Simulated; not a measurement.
**Could SnSe exist in this structure?**

Plane-wave DFT with scalar-relativistic PAW potentials. The crystal relaxes under PBE to Pnma with a = 11.782 Å, b = 4.205 Å, c = 4.570 Å, 28.30 Å³/atom. No spin polarisation.

```cif
data_structure
_symmetry_space_group_name_H-M 'Pnma'
_symmetry_Int_Tables_number 62
_cell_length_a 11.7822
_cell_length_b 4.2049
_cell_length_c 4.5695
_cell_angle_alpha 90.000
_cell_angle_beta 90.000
_cell_angle_gamma 90.000
_cell_volume 226.39
loop_
_atom_site_label
_atom_site_type_symbol
_atom_site_symmetry_multiplicity
_atom_site_Wyckoff_symbol
_atom_site_fract_x
_atom_site_fract_y
_atom_site_fract_z
_atom_site_occupancy
Sn1 Sn 4 c 0.12107 0.25000 0.11699 1
Se1 Se 4 c 0.35478 0.25000 0.02394 1
```

Task: Test it against the elements, against displacements at the zone centre and against strain.

Result:
- Energy over the elements: -0.438 eV/atom (PBE, standard states in the same functional, gases uncorrected)
- Optical modes at Γ: all 21 real, 26 to 179 cm⁻¹ (PBE, without the LO-TO term)
- Least eigenvalue of the elastic tensor: 11 GPa (PBE)

It passes all three tests. So it is a local minimum against everything tried and bound against the elements. Modes at other wave vectors, other structures and decomposition into other compounds weren't tested here.

Cost: 3 runs of about 100 core-minutes in all, on Intel Xeon Platinum 8175M (Skylake/Cascade Lake), Intel Xeon Platinum 8259CL (Skylake/Cascade Lake) (shared hosts).